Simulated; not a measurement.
# AlIr (Pm-3m): a series of runs

Aim: see how the results for AlIr move with the level of theory and the settings. Levels: r2SCANh, r2SCAN50, HF. Tasks: single point, relaxation of cell and atoms.

All numbers are computed with an electronic-structure code; they aren't measurements. Logs are shortened: lines on timing, memory, paths and dates and some standing lists are left out, and cuts for length are marked.

## 1. The crystal as given

It takes space group Pm-3m (No. 221, cubic). The conventional cell has a = 2.995 Å, b = 2.995 Å, c = 2.995 Å, α = 90.00°, β = 90.00°, γ = 90.00°. Around Ir (site symmetry m-3m) lie 8 Al at 2.59 Å. Al (site symmetry m-3m) is surrounded by 8 Ir at 2.59 Å.

The cell comes from a database or a generator and needn't be the stable form of this composition.

## 2. Single point, r2SCANh

File input:

```
crystal:
  lattice:
    - [2.99455485, 0.0, 0.0]
    - [0.0, 2.99455485, 0.0]
    - [0.0, 0.0, 2.99455485]
  atoms:
    - { symbol: Ir, position: [0.5, 0.5, 0.5] }
    - { symbol: Al, position: [0.0, 0.0, 0.0] }
hamiltonian:
  xc: r2scanh
  pseudopotentials: { kind: paw }
kpoints:
  mp_grid: { grid: [5, 5, 5] }
scf:
  occupations: { method: fermi_dirac, width: 0.05 }
output:
  forces: true
  stress: true
  eigenvalues: true
```

Potentials or basis: built-in PAW.

What it wrote:

```text
Warning: output.stress: scf.convergence.dr2_threshold = 1e-7 eV (the SCF's general default) is looser than the 2e-10 eV advised for a printed stress (1e-10 eV for each atom of the cell: 2). What an SCF threshold leaves in a stress goes as its square root, and in the free energy as the threshold itself, and one threshold admits the most on a small cell: of the crystals measured, under no hybrid functional and no lock of the moments, on runs that ended without the residual-converged pass, on stresses that held no estimate of that error, the worst erred by over 100 MPa in a component at 1e-7 eV an atom and by under 5 at 1e-10. Set scf.convergence.dr2_threshold to 2e-10 eV or tighter. The threshold is an SCF's pass mark: one that does not reach it within its budget of iterations ends unconverged, or closes short of it on a stop that the run arms, and scf.convergence.dr2_threshold's page says what that costs each kind of run
Warning: output.stress: scf.exx.energy_threshold = 1e-6 eV is looser than the 2e-8 eV advised for a stress under a hybrid functional (1e-8 eV for each atom of the cell: 2). Every SCF of the exchange loop can meet its threshold on dr2 while the loop round them stops early: no threshold on dr2 bounds what that leaves in the stress. Set scf.exx.energy_threshold to 2e-8 eV or tighter. The threshold is the loop's pass mark: a loop that does not reach it within its budget of cycles ends unconverged, and scf.exx.energy_threshold's page has the law
GPUs: using 1 of 1 available (devices: 1).
Engine: dft, x86_64-unknown-linux-gnu
Pseudopotentials: kind: paw
Pseudopotential: Ir, paw, valence charge 17, recommended cutoff 500 eV (meta_gga), Ir.paw
Pseudopotential: Al, paw, valence charge 3, recommended cutoff 500 eV (meta_gga), Al.paw
Functional definition: r2SCANh
  parameter a = 0.1
  parameter k0 = 0.174
  parameter k1 = 0.065
  parameter a1 = 4.9479
  exchange = (1 - a)*r2scan_x(k0 = k0, k1 = k1, a1 = a1) + a*exact_x
  correlation = r2scan_c
device memory: the entry about to start is reckoned to put 0.5 GiB on a device that reports 64.6 GiB free (of which the cap on the GPU budget leaves the run 18.0 GiB)
GPU FFT provider: cuFFT
GPU libraries: cuBLAS 13.8.2, cuFFT 12.4.0, cuSOLVER 12.3.4
Crystal: 2 atoms, lattice volume = 26.853 Å³
Basis set: ecut = 500 eV, 691 PW (Γ), exchange–correlation on 96×96×96 points (64 copies of the dense FFT grid, shifted against one another)
Bands: 14, of which v1, the nominal top of the filled ones, is band 10 counted from 1 (9 counted from 0)
Symmetry: 48 space group operations
Space group: Pm-3m (ITA 221), of the structure as read, at distance tolerance 3.0e-5 Å
k-points: 10 of 125
Non-local potential: Ir, projectors of the file, l = 0: 3, l = 1: 2, l = 2: 2, l = 3: 1
Non-local potential: Al, projectors of the file, l = 0: 2, l = 1: 2, l = 2: 1
PAW form: soft (Blöchl's): semilocal exchange-correlation on the pseudo side does not see the compensation charge
PAW frozen core: Ir, regenerated for the run's functional, and the local potential with it (the file was generated under x = pbe(κ = 0.804, μ = 0.2195149727645171), c = pbe(β = 0.06672455060314922))
PAW frozen core: Al, regenerated for the run's functional, and the local potential with it (the file was generated under x = pbe(κ = 0.804, μ = 0.2195149727645171), c = pbe(β = 0.06672455060314922))
PAW one-centre angular grid: Ir, 590 points (default); XC on 160 Gauss nodes
PAW one-centre angular grid: Al, 302 points (default); XC on 160 Gauss nodes
Initial density: superposition of atomic densities (neutral atoms: chi_scale 0, normalization atom), corrected by the library's trained network
Initial wavefunctions: pseudopotential atomic-orbital guess
GPU buffer pool allocated for 13824 grid points (all kernels)
GPU transforms: local potential and band sums: pruned to the plane-wave sphere, on 24×24×24
Functional: x = r2scan, c = r2scan; τ floored in thin density (d = 2e-4 eV/Å³), warm-up for x = 0.9 r2scan + 0.1 exact, c = r2scan; τ floored in thin density (d = 2e-4 eV/Å³)
SCF iter   1: F=—  HF=-12491.270129 eV  |F-HF|=—  |Δ(HF+E_count)|=         —  Δρ=1.07e-2  dr2=3.87e-2  dr2_τ=6.31e-2  ethr=1.77e-3  ⟨swp⟩=6.1  Hψ=584  notcnv=0
preconditioner: auto → none  [insulator: Δε(μ)=1.145 eV  Ē_g=10.397 eV  σ=0.050 eV  W_gap=1.00  n_scr=6 (ndim 8)  ℏωp=24.8 eV  f_vac=0.000  D(μ)=0.00/eV (n_scr^D=0)]
SCF iter   2: F=—  HF=-12491.304893 eV  |F-HF|=—  |Δ(HF+E_count)|=   3.48e-2  Δρ=8.10e-3  dr2=1.67e-2  dr2_τ=4.70e-3  ethr=1.93e-4  ⟨swp⟩=3.5  Hψ=386  notcnv=0  defer=1
iter 3 solved again at ethr=6.04e-6 eV; its pass at ethr=8.35e-5 eV (dr2=1.21e-3 eV) is discarded
SCF iter   3: F=—  HF=-12491.301428 eV  |F-HF|=—  |Δ(HF+E_count)|=   3.46e-3  Δρ=3.27e-3  dr2=1.20e-3  dr2_τ=1.56e-4  ethr=6.04e-6  ⟨swp⟩=2.2  Hψ=565  notcnv=0
SCF iter   4: F=-12491.301382 eV  HF=-12491.301378 eV  |F-HF|=3.60e-6  |Δ(HF+E_count)|=   4.95e-5  Δρ=3.64e-4  dr2=1.26e-5  dr2_τ=4.33e-6  ethr=6.01e-6  ⟨swp⟩=2.3  Hψ=244  notcnv=0
SCF 1 stopped early in 4 iterations: F = -12491.301382 eV  dr2 = 1.26e-5
device memory: the entry about to start is reckoned to put 1.1 GiB on a device that reports 67.5 GiB free (of which the cap on the GPU budget leaves the run 18.0 GiB)
GPU FFT provider: cuFFT
GPU libraries: cuBLAS 13.8.2, cuFFT 12.4.0, cuSOLVER 12.3.4
Initial density: handed on by an earlier stage of this run
Initial wavefunctions: those handed on with the density
GPU buffer pool allocated for 13824 grid points (all kernels)
GPU transforms: local potential and band sums: pruned to the plane-wave sphere, on 24×24×24
Functional: x = 0.9 r2scan + 0.1 exact, c = r2scan; τ floored in thin density (d = 2e-4 eV/Å³)
Exchange kernel: α = 0.1000, full range, Wigner–Seitz truncation, v(0) = 7683.2936 eV·Å³, q-mesh 5×5×5, nearest image of the exchange supercell L = 14.97 Å, pair-density grid 15×15×15, without the augmentation charges, whose exchange is taken in its separable form by FFT convolution over the k-point mesh (sized by the pseudopotential files, 24×24×24 at the most), smooth part of the exact exchange by density-matrix convolution in up to 1.51 GiB of GPU memory as planned if the GPU has room (build and FFT work areas not counted)
Frozen-core exchange: fock
SCF iter   1: F=—  HF=-12489.844226 eV  |F-HF|=—  |Δ(HF+E_count)|=         —  Δρ=2.39e-3  dr2=6.32e-4  dr2_τ=1.18e-4  ethr=6.32e-7  ⟨swp⟩=5.1  Hψ=556  notcnv=0
preconditioner: auto → none  [insulator: Δε(μ)=1.633 eV  Ē_g=11.136 eV  σ=0.050 eV  W_gap=1.00  n_scr=6 (ndim 8)  ℏωp=24.8 eV  f_vac=0.000  D(μ)=0.00/eV (n_scr^D=0)]
SCF iter   2: F=—  HF=-12489.844063 eV  |F-HF|=—  |Δ(HF+E_count)|=   1.63e-4  Δρ=5.74e-4  dr2=6.02e-5  dr2_τ=5.82e-6  ethr=6.32e-7  ⟨swp⟩=4.0  Hψ=354  notcnv=0
SCF iter   3: F=—  HF=-12489.844522 eV  |F-HF|=—  |Δ(HF+E_count)|=   4.59e-4  Δρ=4.21e-4  dr2=1.31e-5  dr2_τ=2.64e-6  ethr=1.15e-7  ⟨swp⟩=3.9  Hψ=355  notcnv=0
SCF iter   4: F=—  HF=-12489.844522 eV  |F-HF|=—  |Δ(HF+E_count)|=   3.00e-7  Δρ=9.42e-5  dr2=1.53e-6  dr2_τ=1.29e-7  ethr=6.28e-8  ⟨swp⟩=2.0  Hψ=240  notcnv=0
SCF iter   5: F=-12489.844528 eV  HF=-12489.844528 eV  |F-HF|=5.31e-8  |Δ(HF+E_count)|=   5.53e-6  Δρ=2.47e-5  dr2=1.69e-7  dr2_τ=1.31e-8  ethr=4.78e-9  ⟨swp⟩=3.9  Hψ=414  notcnv=0
SCF 2 stopped early in 5 iterations: F = -12489.844528 eV  dr2 = 1.69e-7
hybrid outer 1: dexx = +5.055e-4 eV, tail = 6.39e-7 eV
GPU FFT provider: cuFFT
GPU libraries: cuBLAS 13.8.2, cuFFT 12.4.0, cuSOLVER 12.3.4
GPU buffer pool allocated for 13824 grid points (all kernels)
GPU transforms: local potential and band sums: pruned to the plane-wave sphere, on 24×24×24
Exchange kernel: α = 0.1000, full range, Wigner–Seitz truncation, v(0) = 7683.2936 eV·Å³, q-mesh 5×5×5, nearest image of the exchange supercell L = 14.97 Å, pair-density grid 15×15×15, without the augmentation charges, whose exchange is taken in its separable form by FFT convolution over the k-point mesh (sized by the pseudopotential files, 24×24×24 at the most), smooth part of the exact exchange by density-matrix convolution in up to 1.51 GiB of GPU memory as planned if the GPU has room (build and FFT work areas not counted)
Frozen-core exchange: fock
SCF iter   1: F=—  HF=-12489.844523 eV  |F-HF|=—  |Δ(HF+E_count)|=         —  Δρ=2.09e-5  dr2=4.43e-8  dr2_τ=5.17e-9  ethr=1.60e-8  ⟨swp⟩=3.3  Hψ=298  notcnv=0
preconditioner: auto → none  [insulator: Δε(μ)=1.645 eV  Ē_g=11.133 eV  σ=0.050 eV  W_gap=1.00  n_scr=6 (ndim 8)  ℏωp=24.8 eV  f_vac=0.000  D(μ)=0.00/eV (n_scr^D=0)]
SCF iter   2: F=-12489.844523 eV  HF=-12489.844523 eV  |F-HF|=9.46e-10  |Δ(HF+E_count)|=   2.16e-9  Δρ=6.97e-6  dr2=6.39e-9  dr2_τ=1.44e-9  ethr=1.88e-10  ⟨swp⟩=3.6  Hψ=304  notcnv=0
SCF 3 converged in 2 iterations: F = -12489.844523 eV  dr2 = 6.39e-9
  Residual-converged pass: ⟨swp⟩=3.1  Hψ=310  notcnv=0  max |occ|·‖R‖ = 2.1e-6 eV (tolerance 2.4e-6 eV)  dr2=6.37e-9  dr2_τ=1.47e-9  dr2_onsite=9.16e-10  max |Δocc| = 2.1e-16
hybrid outer 2: dexx = +2.250e-9 eV, tail = 1.75e-8 eV, Δε = 4.86e-4 eV (about 1.10e-4 eV left of the loop's levels)
hybrid SCF converged: 2 outer / 7 inner (+4 warm-up), last move |dexx| = 2.25e-9 eV, tail = 1.75e-8 eV
Stability not checked: this state was not tested for a lower state beside it, because the functional holds exact exchange (a hybrid, or Hartree-Fock), whose exchange loop this test does not read (fock_operator; see scf.lower_state_search)
Free energy (F): -12489.844523 eV
Frozen-core exchange: fock
Harris-Foulkes:  -12489.844523 eV  (|F-HF|=9.46e-10)
Internal energy: -12489.844523 eV  (E = F + TS)
E sigma→0 (E₀):  -12489.844523 eV
Entropy (-TS):   -0.000000 eV (-0.000 meV/atom)
Fermi energy:    18.507241 eV
--- Per-component energies (eV) ---
  E_band       = -196.108758
  E_kinetic    = 652.354329
  E_local      = -1632.247186  (includes V_loc(G=0)·N_el)
  E_nonlocal   = 83.084007
  E_hartree    = 654.043627
  E_xc         = -268.443092
  E_vxc        = -334.671851  (∫ρ·V_xc dr)
  E_exx        = -27.933742  (= α·E_x^exact, valence–valence)
  E_paw        = -9719.925508  (= ΣΔE_a)
  E_vpaw       = -236.868822  (= ΣTr[D̂ρ^β])
  E_aug_tail   = -0.000017  (compensation charges beyond the density's cutoff)
  E_vtau       = 20.020936  (kinetic-family band-sum trace: ∫τ·v_τ [+ j·A + Jᵃ·Aᵃ] dr)
  E_ewald      = -2229.541019
  E_core_change = -1.235924  (= ΣΔE_core)
  E_smearing   = -0.000000  (= −TS)
  E_closure    = 0.000001  (closes the sum)
  Σ components = -12489.844523   (vs F -12489.844523, Δ=0.00e0)
--- Forces (eV/Å), atoms counted from 1 ---
  atom   1  Ir     0.00000000     0.00000000    -0.00000000
  atom   2  Al    -0.00000000     0.00000000     0.00000000
  max |Σ_I F_I| component: 1.25e-29 eV/Å
--- Stress (GPa, compression-positive) ---
       -3.564175      -0.000000       0.000000
       -0.000000      -3.564175       0.000000
        0.000000       0.000000      -3.564175
  P = ⅓ Tr σ = -3.5642 GPa (-35.642 kbar)
--- Band table (eV; the first three rows and the last of 10) ---
  k-point 0: bands = ["-77.6806", "-33.4453", "-33.4453", "-33.4453", "5.2620", "12.2554", "12.2554", "16.4384", "16.4384", "16.4384", "23.7254", "23.7254", "23.7254", "29.6224"]
  k-point 1: bands = ["-77.6782", "-33.5106", "-33.4405", "-33.4405", "6.1241", "12.4744", "12.5271", "15.5655", "15.5655", "16.5361", "21.0699", "25.2267", "25.2267", "27.7922"]
  k-point 2: bands = ["-77.6744", "-33.6151", "-33.4327", "-33.4327", "8.3265", "11.5293", "13.0291", "14.5197", "14.5197", "16.7004", "19.4701", "25.5767", "27.9920", "27.9920"]
  k-point 9: bands = ["-77.6621", "-33.5853", "-33.5848", "-33.5848", "10.8161", "11.4786", "11.4786", "17.1031", "17.1031", "17.6957", "21.7969", "22.3046", "22.3046", "26.7394"]
```

It took 7.2 s on 1 × NVIDIA H100 80GB HBM3 with 2 threads of AMD EPYC 7R13 (Zen 3), shared host; peak memory 1.7 GiB.

What came out:

```yaml
Free_energy: -12489.8445 eV
Pressure: -3.6 GPa
Band_gap_on_the_k_mesh: 1.65 eV, indirect (least direct gap 2.77 eV)
```

Caveat: odd divisions of the mesh miss points on the zone boundary, where band edges often lie, so the gap on the mesh can be too wide; spin-orbit coupling is left out, which moves the levels of the heavy elements; the PAW data sets come from PBE, with cores solved anew for the run's functional, which leaves a small shift of forces and pressure; the thresholds are loose for stress. A k mesh can miss the band edges.

## 3. Single point, r2SCAN50

input, as its differences from that of step 2:

```diff
@@ -9,3 +9,3 @@
 hamiltonian:
-  xc: r2scanh
+  xc: r2scan50
   pseudopotentials: { kind: paw }
```

Potentials or basis: built-in PAW.

Wall time 15 s (1 × NVIDIA H100 80GB HBM3 with 2 threads of AMD EPYC 7R13 (Zen 3), shared host); peak memory 1.7 GiB.

The run converged. Its results:

```yaml
Free_energy: -12484.1314 eV
Pressure: -12.1 GPa
Band_gap_on_the_k_mesh: 3.43 eV, indirect (least direct gap 5.82 eV)
```

Levels at points of the mesh, in eV from the valence-band top:
```tsv
k point	band 8	band 9	band 10	band 11	band 12	band 13
(0.00, 0.00, 0.00)	-2.29	-2.29	-2.29	8.17	8.17	8.17
```

Caveat: odd divisions of the mesh miss points on the zone boundary, where band edges often lie, so the gap on the mesh can be too wide; spin-orbit coupling is left out, which moves the levels of the heavy elements; the PAW data sets come from PBE, with cores solved anew for the run's functional, which leaves a small shift of forces and pressure; the thresholds are loose for stress. A k mesh can miss the band edges.

## 4. Single point, HF

input, as its differences from that of step 3:

```diff
@@ -9,3 +9,3 @@
 hamiltonian:
-  xc: r2scan50
+  xc: hf
   pseudopotentials: { kind: paw }
```

Potentials or basis: built-in PAW.

What it wrote:

```text
Warning: output.stress: scf.convergence.dr2_threshold = 1e-7 eV (the SCF's general default) is looser than the 2e-10 eV advised for a printed stress (1e-10 eV for each atom of the cell: 2). What an SCF threshold leaves in a stress goes as its square root, and in the free energy as the threshold itself, and one threshold admits the most on a small cell: of the crystals measured, under no hybrid functional and no lock of the moments, on runs that ended without the residual-converged pass, on stresses that held no estimate of that error, the worst erred by over 100 MPa in a component at 1e-7 eV an atom and by under 5 at 1e-10. Set scf.convergence.dr2_threshold to 2e-10 eV or tighter. The threshold is an SCF's pass mark: one that does not reach it within its budget of iterations ends unconverged, or closes short of it on a stop that the run arms, and scf.convergence.dr2_threshold's page says what that costs each kind of run
Warning: output.stress: scf.exx.energy_threshold = 1e-6 eV is looser than the 2e-8 eV advised for a stress under a hybrid functional (1e-8 eV for each atom of the cell: 2). Every SCF of the exchange loop can meet its threshold on dr2 while the loop round them stops early: no threshold on dr2 bounds what that leaves in the stress. Set scf.exx.energy_threshold to 2e-8 eV or tighter. The threshold is the loop's pass mark: a loop that does not reach it within its budget of cycles ends unconverged, and scf.exx.energy_threshold's page has the law
GPUs: using 1 of 1 available (devices: 1).
Engine: dft, x86_64-unknown-linux-gnu
Pseudopotentials: kind: paw
[... 124 lines left out ...]
--- Stress (GPa, compression-positive) ---
       -1.891304      -0.000000       0.000000
        0.000000      -1.891304       0.000000
        0.000000       0.000000      -1.891304
  P = ⅓ Tr σ = -1.8913 GPa (-18.913 kbar)
--- Band table (eV; the first three rows and the last of 10) ---
  k-point 0: bands = ["-91.8038", "-43.3963", "-43.3963", "-43.3963", "0.5024", "9.4291", "9.4291", "13.2912", "13.2912", "13.2912", "28.3188", "28.3188", "28.3188", "35.7242"]
  k-point 1: bands = ["-91.7998", "-43.5130", "-43.3920", "-43.3920", "1.6543", "9.7659", "9.7921", "12.2717", "12.2717", "13.3907", "25.5007", "30.0512", "30.0512", "33.2236"]
  k-point 2: bands = ["-91.7934", "-43.7004", "-43.3848", "-43.3848", "4.5341", "8.7864", "10.3959", "10.9571", "10.9571", "13.5589", "24.0391", "30.3941", "33.2112", "33.2112"]
  k-point 9: bands = ["-91.7715", "-43.6862", "-43.6862", "-43.6851", "6.8220", "7.4873", "7.4873", "16.6218", "16.6218", "17.0518", "26.0599", "26.0599", "26.1484", "32.1319"]
```

Wall time 30 s (1 × NVIDIA H100 80GB HBM3 with 2 threads of AMD EPYC 7R13 (Zen 3), shared host); peak memory 1.6 GiB.

What came out:

```yaml
Free_energy: -12331.8700 eV
Pressure: -1.9 GPa
Band_gap_on_the_k_mesh: 6.39 eV, indirect (least direct gap 8.84 eV)
```

Caveat: odd divisions of the mesh miss points on the zone boundary, where band edges often lie, so the gap on the mesh can be too wide; spin-orbit coupling is left out, which moves the levels of the heavy elements; the PAW data sets come from PBE, with cores solved anew for the run's functional, which leaves a small shift of forces and pressure; the thresholds are loose for stress. A k mesh can miss the band edges.

## 5. Relaxation of cell and atoms, HF

input, as its differences from that of step 4:

```diff
@@ -19 +19,5 @@
   eigenvalues: true
+relax:
+  f_tol: 0.01
+  max_steps: 40
+  cell: { stress_tol: 0.05 }
```

Wall time 19 s (1 × NVIDIA H100 80GB HBM3 with 2 threads of AMD EPYC 7R13 (Zen 3), shared host); peak memory 1.6 GiB.

Results (log left out):

* Free energy: -12331.8712 eV
* Relaxed volume: 13.33 Å³/atom
* Relaxed cell: a = 2.988 Å, b = 2.988 Å, c = 2.988 Å, α = 90.00°, β = 90.00°, γ = 90.00°
* Space group after relaxing (to 0.05 Å): Pm-3m (No. 221)
* Energy gained by relaxing: 0.6 meV/atom
* Ionic steps: 4
* Pressure after relaxing: 0.0 GPa
* Band gap on the k mesh: 6.42 eV, indirect (least direct gap 8.89 eV)

The path:
```tsv
step	energy change (eV)	largest force (eV/Å)	volume (Å³)
1	0.0000	0.0000	26.85
2	-0.0009	0.0000	26.55
3	-0.0012	0.0000	26.66
4	-0.0012	0.0000	26.66
```

Final structure:
```
CELL_PARAMETERS angstrom
2.98752 0.00000 0.00000
0.00000 2.98752 0.00000
0.00000 0.00000 2.98752
ATOMIC_POSITIONS crystal
Ir 0.50000 0.50000 0.50000
Al 0.00000 0.00000 0.00000
```

Levels at points of the mesh, in eV from the valence-band top:
```
           k point  band 6  band 7  band 8  band 9  band 10  band 11  band 12  band 13  band 14
(0.00, 0.00, 0.00)   -7.68   -7.68   -3.76   -3.76    -3.76    11.31    11.31    11.31    18.73
```

Caveat: odd divisions of the mesh miss points on the zone boundary, where band edges often lie, so the gap on the mesh can be too wide; the plane-wave basis is chosen anew once the cell has moved, so the energies of steps on either side of that aren't comparable; spin-orbit coupling is left out, which moves the levels of the heavy elements; the PAW data sets come from PBE, with cores solved anew for the run's functional, which leaves a small shift of forces and pressure. A k mesh can miss the band edges.

## 6. Summary

```tsv
task	level	cell	cutoff (eV)	gap on the mesh (eV)	pressure (GPa)
single point	r2SCANh	as given	500	1.65	-3.6
single point	r2SCAN50	as given	500	3.43	-12.1
single point	HF	as given	420	6.39	-1.9
relaxation of cell and atoms	HF	relaxed	420	6.42	0.0
```

Alike in all rows: potentials or basis built-in PAW; no spin polarisation; k mesh 5 × 5 × 5; smearing fermi-dirac 0.05 eV.

On the cell as given the gap runs from 1.65 eV (r2SCANh) to 6.39 eV (HF). The pressure there spans -12.1 GPa (r2SCAN50) to -1.9 GPa (HF); a positive pressure means that this level wants a larger cell, a negative one a smaller.

Caveats: odd divisions of the mesh miss points on the zone boundary, where band edges often lie, so the gap on the mesh can be too wide; spin-orbit coupling is left out, which moves the levels of the heavy elements; the PAW data sets come from PBE, with cores solved anew for the run's functional, which leaves a small shift of forces and pressure; the thresholds are loose for stress (some runs); the plane-wave basis is chosen anew once the cell has moved, so the energies of steps on either side of that aren't comparable (some runs).

Total energies depend on the potentials used, so only differences within one code and one set of settings carry meaning.
